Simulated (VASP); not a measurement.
# BaScO2F in VASP: one cell, several levels of theory, part 2 of 2

VASP 6.6.1, plane waves, PAW.

### Step 3. r2SCAN at this geometry

INCAR

```
ENCUT = 520.000000
SIGMA = 0.010000
EDIFF = 1.00e-07
ALGO = Normal
METAGGA = R2SCAN
PREC = Accurate
IBRION = -1
ISIF = 2
ISMEAR = 0
NBANDS = 28
NELM = 120
NSW = 0
LASPH = .TRUE.
LCHARG = .FALSE.
LWAVE = .FALSE.
LREAL = .FALSE.
```

KPOINTS

```
KPOINTS created by Atomic Simulation Environment
0
Gamma
6 6 6
0 0 0
```

KPOINTS_OPT

```
special points
6
Reciprocal
0.0000000000 0.0000000000 0.0000000000 1
0.0000000000 0.5000000000 0.0000000000 1
0.5000000000 0.5000000000 0.0000000000 1
0.0000000000 0.0000000000 0.5000000000 1
0.0000000000 0.5000000000 0.5000000000 1
0.5000000000 0.5000000000 0.5000000000 1
```

POSCAR

```
Ba Sc O  F
 1.0000000000000000
     4.1635583613192075   -0.0000000000000000    0.0000000000000000
    -0.0000000000000000    4.1635583613192075    0.0000000000000000
     0.0000000000000000    0.0000000000000000    4.1612342150243942
 Ba  Sc  O   F
   1   1   2   1
Cartesian
  2.0817791806596038  2.0817791806596038  2.0806171075121971
  0.0000000000000000 -0.0000000000000000  0.0000000000000000
  2.0817791806596038 -0.0000000000000000  0.0000000000000000
 -0.0000000000000000  2.0817791806596038  0.0000000000000000
  0.0000000000000000 -0.0000000000000000  2.0806171075121971
```

Run with:

```
$ mpirun -np 1 vasp_std
```

Standard output, without the iteration lines:

```text
POSCAR found type information on POSCAR BaScO F
 POSCAR found :  4 types and       5 ions
 -----------------------------------------------------------------------------
|                                                                             |
|                                                                             |
|     You enforced a specific xc type in the INCAR file but a different       |
|     I HOPE YOU KNOW WHAT YOU ARE DOING!                                     |
|                                                                             |
 -----------------------------------------------------------------------------

 LDA part: xc-table for (None), standard interpolation
 POSCAR, INCAR and KPOINTS ok, starting setup
 FFT: planning ... GRIDC
 FFT: planning ... GRID_SOFT
 FFT: planning ... GRID
 WAVECAR not read
 entering main loop
 Start KPOINTS_OPT (optional k-point list driver)
k-point batch [1-6\6]
```

OSZICAR:

```text
N       E                     dE             d eps       ncg     rms          rms(c)
DAV:   1     0.439884330738E+03    0.43988E+03   -0.19848E+04  2240   0.150E+03
DAV:   2    -0.363600283585E+02   -0.47624E+03   -0.46116E+03  2520   0.456E+02
DAV:   3    -0.881481153750E+02   -0.51788E+02   -0.50100E+02  3272   0.150E+02
DAV:   4    -0.902551253813E+02   -0.21070E+01   -0.20983E+01  3576   0.301E+01
DAV:   5    -0.902871665351E+02   -0.32041E-01   -0.31987E-01  3164   0.307E+00    0.188E+01
DAV:   6    -0.709988765933E+02    0.19288E+02   -0.25790E+01  3736   0.479E+01    0.693E+00
DAV:   7    -0.713077576658E+02   -0.30888E+00   -0.25381E+00  3400   0.103E+01    0.447E+00
DAV:   8    -0.713756773576E+02   -0.67920E-01   -0.10708E+00  3068   0.664E+00    0.182E+00
DAV:   9    -0.713155825904E+02    0.60095E-01   -0.56428E-01  3384   0.505E+00    0.470E-01
DAV:  10    -0.713137999608E+02    0.17826E-02   -0.50094E-02  3392   0.202E+00    0.222E-01
DAV:  11    -0.713135064391E+02    0.29352E-03   -0.42573E-03  3208   0.457E-01    0.652E-02
DAV:  12    -0.713136783258E+02   -0.17189E-03   -0.10718E-03  3156   0.202E-01    0.661E-02
DAV:  13    -0.713135970332E+02    0.81293E-04   -0.46300E-04  3112   0.122E-01    0.648E-03
DAV:  14    -0.713135979786E+02   -0.94535E-06   -0.18825E-05  3188   0.258E-02    0.705E-03
DAV:  15    -0.713135966426E+02    0.13359E-05   -0.29854E-06  3428   0.120E-02    0.299E-03
DAV:  16    -0.713135962903E+02    0.35230E-06   -0.55200E-07  3020   0.426E-03    0.112E-03
DAV:  17    -0.713135962908E+02   -0.51523E-09   -0.47367E-08  1580   0.159E-03
   1 F= -.71313596E+02 E0= -.71313596E+02  d E =-.294028E-97
       N       E                     dE             ncg
DAV:   1     0.286317108087E+04   -0.56342E+04      336
DAV:   2     0.159039510060E+03   -0.27041E+04      340
DAV:   3    -0.180928770723E+03   -0.33997E+03      476
DAV:   4    -0.197373644537E+03   -0.16445E+02      496
DAV:   5    -0.197883617180E+03   -0.50997E+00      524
DAV:   6    -0.197890616228E+03   -0.69990E-02      464
DAV:   7    -0.197890797566E+03   -0.18134E-03      516
DAV:   8    -0.197890799235E+03   -0.16691E-05      432
DAV:   9    -0.197890799261E+03   -0.26619E-07      368
```

From OUTCAR:

```text
k-points           NKPTS =     40   k-points in BZ     NKDIM =     40   number of bands    NBANDS=     28

   NELECT =      40.0000    total number of electrons

   dimension x,y,z NGX =    32 NGY =   32 NGZ =   32
   dimension x,y,z NGXF=    64 NGYF=   64 NGZF=   64

  energy-cutoff  :      520.00
  volume of cell :       72.14
      direct lattice vectors                 reciprocal lattice vectors
     4.163558361  0.000000000  0.000000000     0.240179172  0.000000000  0.000000000
     0.000000000  4.163558361  0.000000000     0.000000000  0.240179172  0.000000000
     0.000000000  0.000000000  4.161234215     0.000000000  0.000000000  0.240313318

 k-points in reciprocal lattice and weights: KPOINTS created by Atomic Simulation Env
   0.00000000  0.00000000  0.00000000       0.005
   0.16666667  0.00000000  0.00000000       0.019
   0.33333333  0.00000000  0.00000000       0.019
   0.50000000  0.00000000  0.00000000       0.009
   0.16666667  0.16666667  0.00000000       0.019
   0.33333333  0.16666667  0.00000000       0.037
   0.50000000  0.16666667  0.00000000       0.019
   0.33333333  0.33333333  0.00000000       0.019
[... 32 more k-points ...]

 E-fermi :   2.9661

 k-point     1 :       0.0000    0.0000    0.0000
  band No.  band energies     occupation
      1     -46.9579      2.00000
      2     -24.9486      2.00000
      3     -24.5785      2.00000
      4     -24.5785      2.00000
      5     -24.2381      2.00000
      6     -22.8616      2.00000
      7     -14.4814      2.00000
      8     -14.1143      2.00000
      9      -8.9550      2.00000
     10      -8.9550      2.00000
     11      -8.6717      2.00000
     12      -3.1684      2.00000
     13      -2.9019      2.00000
     14      -2.9019      2.00000
     15       1.1288      2.00000
     16       1.1288      2.00000
     17       1.6484      2.00000
     18       1.6619      2.00000
     19       2.4382      2.00000
     20       2.4382      2.00000
     21       6.4083      0.00000
     22       6.4083      0.00000
     23       6.6550      0.00000
     24       6.7551      0.00000
     25       6.9542      0.00000
     26       8.4496      0.00000
     27       9.1067      0.00000
     28       9.3242      0.00000

 k-point     2 :       0.1667    0.0000    0.0000
  band No.  band energies     occupation
      1     -46.9574      2.00000
      2     -24.9477      2.00000
      3     -24.6301      2.00000
      4     -24.5776      2.00000
      5     -24.1846      2.00000
      6     -22.8928      2.00000
      7     -14.4308      2.00000
      8     -14.0578      2.00000
      9      -8.9245      2.00000
     10      -8.9229      2.00000
     11      -8.6475      2.00000
     12      -3.1788      2.00000
     13      -3.0047      2.00000
     14      -2.9977      2.00000
     15       0.7814      2.00000
     16       1.1488      2.00000
     17       1.4402      2.00000
     18       1.5182      2.00000
     19       1.9330      2.00000
     20       2.2305      2.00000
     21       6.4923      0.00000
     22       6.8648      0.00000
     23       7.0938      0.00000
     24       7.1172      0.00000
     25       7.4347      0.00000
     26       8.6393      0.00000
     27       9.3784      0.00000
     28       9.9288      0.00000

 k-point     3 :       0.3333    0.0000    0.0000
  band No.  band energies     occupation
      1     -46.9563      2.00000
      2     -24.9460      2.00000
      3     -24.7174      2.00000
      4     -24.5759      2.00000
      5     -24.0852      2.00000
      6     -22.9621      2.00000
      7     -14.4340      2.00000
      8     -13.8281      2.00000
      9      -8.8631      2.00000
     10      -8.8563      2.00000
     11      -8.5979      2.00000
     12      -3.2085      2.00000
     13      -3.2027      2.00000
     14      -3.1727      2.00000
     15      -0.0056      2.00000
     16       1.1165      2.00000
     17       1.2124      2.00000
     18       1.2285      2.00000
     19       1.2625      2.00000
     20       1.8582      2.00000
     21       6.6797      0.00000
     22       7.7593      0.00000
     23       7.7741      0.00000
     24       8.0039      0.00000
     25       8.5221      0.00000
     26       8.9547      0.00000
     27      10.0226      0.00000
     28      10.3898      0.00000

 k-point     4 :       0.5000    0.0000    0.0000
  band No.  band energies     occupation
      1     -46.9558      2.00000
      2     -24.9451      2.00000
      3     -24.7568      2.00000
      4     -24.5750      2.00000
      5     -24.0347      2.00000
      6     -23.0011      2.00000
      7     -14.4579      2.00000
      8     -13.6840      2.00000
      9      -8.8321      2.00000
     10      -8.8217      2.00000
     11      -8.5726      2.00000
     12      -3.3096      2.00000
     13      -3.2513      2.00000
     14      -3.2164      2.00000
     15      -0.4240      2.00000
     16       1.0026      2.00000
     17       1.0265      2.00000
     18       1.0684      2.00000
     19       1.2761      2.00000
     20       1.6627      2.00000
     21       6.7860      0.00000
     22       8.1420      0.00000
     23       8.2566      0.00000
     24       8.5416      0.00000
     25       8.6129      0.00000
     26       9.6000      0.00000
     27      10.1992      0.00000
     28      10.2597      0.00000

 k-point     5 :       0.1667    0.1667    0.0000
  band No.  band energies     occupation
      1     -46.9569      2.00000
      2     -24.9469      2.00000
      3     -24.6362      2.00000
      4     -24.6122      2.00000
      5     -24.1465      2.00000
      6     -22.9165      2.00000
      7     -14.3321      2.00000
      8     -14.0502      2.00000
      9      -8.9722      2.00000
     10      -8.8519      2.00000
     11      -8.6223      2.00000
     12      -3.2050      2.00000
     13      -3.1829      2.00000
     14      -2.8758      2.00000
     15       0.6164      2.00000
     16       0.9367      2.00000
     17       1.2426      2.00000
     18       1.3633      2.00000
     19       1.4139      2.00000
     20       2.2204      2.00000
     21       6.8874      0.00000
     22       6.9720      0.00000
     23       7.1577      0.00000
     24       7.7906      0.00000
     25       7.7977      0.00000
     26       8.7682      0.00000
     27       9.9377      0.00000
     28      10.1916      0.00000

 k-point     6 :       0.3333    0.1667    0.0000
  band No.  band energies     occupation
      1     -46.9558      2.00000
      2     -24.9452      2.00000
      3     -24.7083      2.00000
      4     -24.6132      2.00000
      5     -24.0728      2.00000
      6     -22.9687      2.00000
      7     -14.2897      2.00000
      8     -13.8687      2.00000
      9      -8.9498      2.00000
     10      -8.8303      2.00000
     11      -8.5709      2.00000
     12      -3.2807      2.00000
     13      -3.1936      2.00000
     14      -2.9528      2.00000
     15      -0.0350      2.00000
     16       0.4535      2.00000
     17       0.9293      2.00000
     18       1.0526      2.00000
     19       1.0590      2.00000
     20       2.1060      2.00000
     21       7.0725      0.00000
     22       7.7913      0.00000
     23       7.8027      0.00000
     24       8.4378      0.00000
     25       8.6971      0.00000
     26       9.2603      0.00000
     27      10.1959      0.00000
     28      10.6810      0.00000

 k-point     7 :       0.5000    0.1667    0.0000
  band No.  band energies     occupation
      1     -46.9553      2.00000
      2     -24.9443      2.00000
      3     -24.7456      2.00000
      4     -24.6098      2.00000
      5     -24.0351      2.00000
      6     -22.9974      2.00000
      7     -14.3128      2.00000
      8     -13.7270      2.00000
      9      -8.8820      2.00000
     10      -8.8772      2.00000
     11      -8.5445      2.00000
     12      -3.2004      2.00000
     13      -3.1835      2.00000
     14      -3.1221      2.00000
     15      -0.4468      2.00000
     16       0.2100      2.00000
     17       0.8229      2.00000
     18       0.8773      2.00000
     19       1.0665      2.00000
     20       2.0206      2.00000
     21       7.1546      0.00000
     22       8.2566      0.00000
     23       8.4250      0.00000
     24       8.4892      0.00000
     25       8.8197      0.00000
     26       9.9634      0.00000
     27      10.0777      0.00000
     28      10.5982      0.00000

[... the tables of k-points 8 to 40 left out ...]

  Total        0.7208534      0.7208534      0.7442671      0.0000000      0.0000000      0.0000000
  in kB       16.0105430     16.0105430     16.5305733      0.0000000      0.0000000      0.0000000
  external PRESSURE =      16.1838864 kB  Pullay stress =       0.0000000 kB

 POSITION                                       TOTAL-FORCE (eV/Angst)
 -----------------------------------------------------------------------------------
      2.08178      2.08178      2.08062         0.000000      0.000000      0.000000
      0.00000      0.00000      0.00000         0.000000      0.000000      0.000000
      2.08178      0.00000      0.00000         0.000000      0.000000      0.000000
      0.00000      2.08178      0.00000         0.000000      0.000000      0.000000
      0.00000      0.00000      2.08062         0.000000      0.000000      0.000000
 -----------------------------------------------------------------------------------
    total drift:                                0.000000      0.000000     -0.000000

  FREE ENERGIE OF THE ION-ELECTRON SYSTEM (eV)
  ---------------------------------------------------
  free  energy   TOTEN  =       -71.3135962908 eV

  energy  without entropy=      -71.3135962908  energy(sigma->0) =      -71.31359629
```

Hardware: 1 MPI rank of Intel Xeon Platinum 8488C, shared host.

The levels at the points of KPOINTS_OPT are read from vasprun.xml.

Levels at the named points, in eV from the top of band v (v: the last filled band by count, c: the next):

```
point    v−1      v     c   c+1
    Γ  -0.38  -0.38  3.59  3.59
    X  -1.54  -1.16  3.97  5.32
    M  -2.47  -0.10  4.99  5.45
    Z  -0.53  -0.53  4.30  4.77
    R  -1.19  -0.97  4.47  5.73
    A  -1.34   0.00  4.92  5.92
```

r2SCAN gives an indirect gap of 3.59 eV, from A to Γ; the least direct gap is 3.97 eV. Pressure: 1.62 GPa; the forces vanish within 0.01 eV/Å.

### Step 4. Results

The summary covers parts 1 to 2.

```
 level  gap (eV)  pressure (GPa)  unnamed: gap (eV)  unnamed: pressure (GPa)
   PBE      3.07            4.03              3.14                    2.65
r2SCAN      3.59            1.62              3.62                    0.00
```

**Reading.** The gap spans 3.07 eV (PBE) to 3.59 eV (r2SCAN). Spin-orbit coupling is left out, though the cell holds Ba (Z = 56). The pressure is highest with PBE (4.0 GPa) and lowest with r2SCAN (1.6 GPa), which orders the cells that they would relax to. The two programs agree on the gap within 0.08 eV, far less than the spread between functionals. Each program uses its own PAW datasets and cutoff.

Wall-clock times with 5 atoms in the input: PBE single point, 74 s; r2SCAN single point, 3.1 min. They ran on one MPI rank of Intel Xeon Platinum 8488C. The times give a sense of scale, and aren't a controlled comparison. The machines were shared, so the times are rough.
